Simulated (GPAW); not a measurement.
A run of GPAW 26.7.0:

The input run.py:

```python
from ase.eos import EquationOfState
from ase.io import Trajectory, read
from ase.units import GPa
from gpaw import GPAW, PW

atoms = read('POSCAR')

traj = Trajectory('eos.traj', 'w')
volumes, energies = [], []
for x in [0.94, 0.96, 0.98, 1.0, 1.02, 1.04, 1.06]:
    a = atoms.copy()
    a.set_cell(atoms.cell * x**(1 / 3), scale_atoms=True)
    calc = GPAW(mode=PW(600),
                xc={'name': 'BEEF-vdW', 'backend': 'libvdwxc'},
                kpts={'size': (2, 4, 4), 'gamma': True},
                occupations={'name': 'fermi-dirac', 'width': 0.05},
                nbands=37,
                convergence={'density': 1e-05, 'energy': 1e-05},
                maxiter=150,
                txt=f'eos-{x:.2f}.txt')
    a.calc = calc
    energies.append(a.get_potential_energy(force_consistent=True))
    volumes.append(a.get_volume())
    calc.write(f'eos-{x:.2f}.gpw')
    traj.write(a)
    print(f'{x:.2f} {volumes[-1]:10.4f} A^3 {energies[-1]:14.6f} eV', flush=True)

v0, e0, B = EquationOfState(volumes, energies, eos='birchmurnaghan').fit()
print(f'V0 = {v0:.4f} A^3, E0 = {e0:.6f} eV, B0 = {B / GPa:.2f} GPa')
```

POSCAR

```
GeSe
1.0
   10.7900000000      0.0000000000      0.0000000000
    0.0000000000      3.8200000000      0.0000000000
    0.0000000000      0.0000000000      4.3800000000
Se Ge
4 4
Direct
    0.1480000000      0.2500000000      0.5030000000
    0.6480000000      0.2500000000      0.9970000000
    0.3520000000      0.7500000000      0.0030000000
    0.8520000000      0.7500000000      0.4970000000
    0.8790000000      0.2500000000      0.1060000000
    0.3790000000      0.2500000000      0.3940000000
    0.6210000000      0.7500000000      0.6060000000
    0.1210000000      0.7500000000      0.8940000000
```

Potentials or basis: GPAW PAW data sets (gpaw-data 1.2.1), pw.

The run is started by

```sh
$ OMP_NUM_THREADS=1 python run.py
```

Hardware: 1 thread of Intel(R) Xeon(R) Platinum 8488C (Sapphire Rapids), on a shared host.

How long does it take, and how much memory?

Wall time 6.5 min on 1 thread of Intel(R) Xeon(R) Platinum 8488C (Sapphire Rapids), with other jobs on the host, peak memory 0.81 GiB. Counts: scf iterations 79, plane waves 5710, bands 37, k points 20.
